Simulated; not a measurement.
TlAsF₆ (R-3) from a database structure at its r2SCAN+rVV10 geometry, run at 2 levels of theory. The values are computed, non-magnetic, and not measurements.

The PBE+SOC input:
```yaml
crystal:
  lattice:
    - [3.6724112761, 2.1202676388, 2.4673746892]
    - [-3.6724112761, 2.1202676388, 2.4673746892]
    - [0.0, -4.2405352777, 2.4673746891]
  atoms:
    - { symbol: Tl, position: [0.0, 0.0, 0.0] }
    - { symbol: As, position: [0.5, 0.5, 0.5] }
    - { symbol: F, position: [0.6904268546, 0.7975182999, 0.4233188075] }
    - { symbol: F, position: [0.7975182999, 0.4233188075, 0.6904268546] }
    - { symbol: F, position: [0.2024817001, 0.5766811925, 0.3095731454] }
    - { symbol: F, position: [0.4233188075, 0.6904268546, 0.7975182999] }
    - { symbol: F, position: [0.5766811925, 0.3095731454, 0.2024817001] }
    - { symbol: F, position: [0.3095731454, 0.2024817001, 0.5766811925] }
kpoints:
  mp_grid: { grid: [6, 6, 6] }
  band_path:
    path:
      - [0.0, 0.0, 0.0]
      - [0.5, 0.0, 0.0]
      - [0.5, -0.5, 0.5]
      - [0.3923698012, -0.6076301988, 0.3923698012]
      - [0.5, -0.5, 0.0]
      - [0.213542, -0.463542, -0.296875]
      - [0.0, 0.0, 0.5]
    npoints: 1
hamiltonian:
  xc: pbe
scf:
  occupations: { method: fixed }
  n_extra_bands: 12
magnetization:
  noncollinear: true
  spin_orbit: true
output:
  forces: true
  stress: true
  eigenvalues: true
  write_density: true
  write_potential: true
  elf: true
  volumetric_format: npy
```

Main results, then, where recorded, the levels near the gap in eV from the Fermi energy (columns number the bands from 0), one row a point of the path (Γ, L, T, P₀, F, (0.214, -0.464, -0.297), L):
```
Crystal: 8 atoms, lattice volume = 115.273 Å³
Symmetry: 6 space group operations + 6 with time reversal
Magnetic group: BNS 148.18 (UNI 1248)
```
```
Basis set: ecut = 420 eV, 2259 PW (Γ)
k-points: 40 of 216
SCF 1 converged in 9 iterations: F = -21186.496126 eV  dr2 = 4.68e-8
Free energy (F): -21186.496126 eV
Fermi energy:    2.856344 eV
--- Forces (eV/Å), atoms counted from 1 ---
  atom   1  Tl      0.00000      0.00000      0.00000
  atom   2  As      0.00000      0.00000      0.00000
  atom   3  F     -0.13257      0.49311      0.37152
  atom   4  F       0.49334    -0.13174      0.37152
  atom   5  F     -0.49334      0.13174    -0.37152
  atom   6  F     -0.36076    -0.36137      0.37152
  atom   7  F       0.36076      0.36137    -0.37152
  atom   8  F       0.13257    -0.49311    -0.37152
--- Stress (GPa, compression-positive) ---
        6.578135       0.000000       0.000000
        0.000000       6.578135       0.000000
        0.000000       0.000000       6.617189
  P = ⅓ Tr σ = 6.5912 GPa (65.912 kbar)
```
```tsv
band_64	band_65	band_66	band_67	band_68	band_69	band_70	band_71	band_72	band_73	band_74	band_75
-1.504	-1.504	-1.484	-1.484	-0.866	-0.866	5.488	5.488	6.590	6.590	8.204	8.204
-1.333	-1.333	-1.263	-1.263	-0.090	-0.090	4.672	4.672	6.732	6.732	8.071	8.071
-1.286	-1.286	-1.262	-1.262	-0.123	-0.123	5.393	5.393	6.315	6.315	7.621	7.621
-1.287	-1.287	-1.264	-1.264	-0.192	-0.192	5.490	5.490	6.277	6.277	7.619	7.619
-1.288	-1.288	-1.234	-1.234	-0.055	-0.055	5.511	5.511	6.113	6.113	7.286	7.286
-1.321	-1.321	-1.272	-1.272	0.015	0.015	5.169	5.169	6.428	6.428	7.688	7.688
-1.333	-1.333	-1.263	-1.263	-0.090	-0.090	4.672	4.672	6.732	6.732	8.071	8.071
```

With PBE+SOC the valence top lies at k = (0.214, -0.464, -0.297) and the conduction bottom at L, 4.66 eV higher; the smallest vertical gap, at L, is 4.76 eV.

HSE06. Against the first input these blocks differ (the band path and keys that only write files left aside):
```yaml
kpoints:
  mp_grid: { grid: [4, 4, 4] }
hamiltonian:
  xc: hse06
scf:
  occupations: { method: fixed }
  n_extra_bands: 6
```
(magnetization left out)

```
Basis set: ecut = 420 eV, 2259 PW (Γ)
k-points: 14 of 64
SCF 1 stopped early in 2 iterations: F = -21150.743970 eV  dr2 = 4.58e-4
Exchange kernel: α = 0.2500, screened, ω = 0.2079 Å⁻¹, Wigner–Seitz truncation, v(0) = 1044.9687 eV·Å³, q-mesh 4×4×4
SCF 2 stopped early in 6 iterations: F = -21154.292954 eV  dr2 = 1.69e-6
hybrid outer 1: dexx = +2.633e-2 eV, tail = 2.41e-4 eV
SCF 3 converged in 5 iterations: F = -21154.293594 eV  dr2 = 4.77e-9
hybrid outer 2: dexx = +1.260e-6 eV, tail = 5.91e-8 eV, Δε = 6.49e-3 eV, ΔF = 1.02e-2 eV/Å
SCF 4 converged in 2 iterations: F = -21154.293595 eV  dr2 = 2.94e-10
hybrid outer 3: dexx = +1.163e-9 eV, tail = 8.30e-10 eV, Δε = 8.66e-5 eV, ΔF = 2.61e-4 eV/Å
Free energy (F): -21154.293595 eV
Fermi energy:    2.126719 eV
--- Forces (eV/Å), atoms counted from 1 ---
  atom   1  Tl      0.00000      0.00000      0.00000
  atom   2  As      0.00000      0.00000      0.00000
  atom   3  F       0.08164    -0.26194    -0.19303
  atom   4  F     -0.26767      0.06027    -0.19303
  atom   5  F       0.26767    -0.06027      0.19303
  atom   6  F       0.18603      0.20168    -0.19303
  atom   7  F     -0.18603    -0.20168      0.19303
  atom   8  F     -0.08164      0.26194      0.19303
--- Stress (GPa, compression-positive) ---
        1.570949       0.000000       0.000000
        0.000000       1.570949       0.000000
        0.000000       0.000000       1.705941
  P = ⅓ Tr σ = 1.6159 GPa (16.159 kbar)
```
```tsv
band_32	band_33	band_34	band_35	band_36	band_37
-2.586	-2.489	-1.016	6.962	8.706	9.317
-2.421	-2.359	-0.126	6.047	8.563	9.407
-2.361	-2.361	-0.098	6.883	8.400	8.400
-2.362	-2.362	-0.155	6.998	8.407	8.407
-2.386	-2.322	-0.042	7.017	7.932	8.238
-2.419	-2.363	0.001	6.615	8.539	8.588
-2.421	-2.359	-0.126	6.047	8.563	9.407
```

With HSE06 the valence top lies at k = (0.214, -0.464, -0.297) and the conduction bottom at L, 6.05 eV higher; the smallest vertical gap, at L, is 6.17 eV. With the atoms held, the mean pressure is +1.6 GPa (compression positive). The stress of a hybrid is loosely converged here.

The hybrids run on coarser meshes, which limits their stresses and small splittings of levels.

Totals of different functionals, or with and without spin-orbit coupling, can't be compared.

Only the levels marked +SOC include spin-orbit coupling.

Timing: 5 timed runs behind this (inputs of 8 atoms) took 4.3 to 68 s of wall time each (median 37 s), on 4 threads of Arm Neoverse V2. Of these: PBE band structure, 4.3 s; r2SCAN+rVV10 relaxation, 42 s; HSE06 single point, 68 s. Launch command: `dft run input.yaml --threads 4 --pin off --max-ram 5529MiB --backend cpu --events-out ev --progress --plain --runs-dir out`. Each time covers all that its run computed. The hosts were shared with other jobs. The program was a development build.
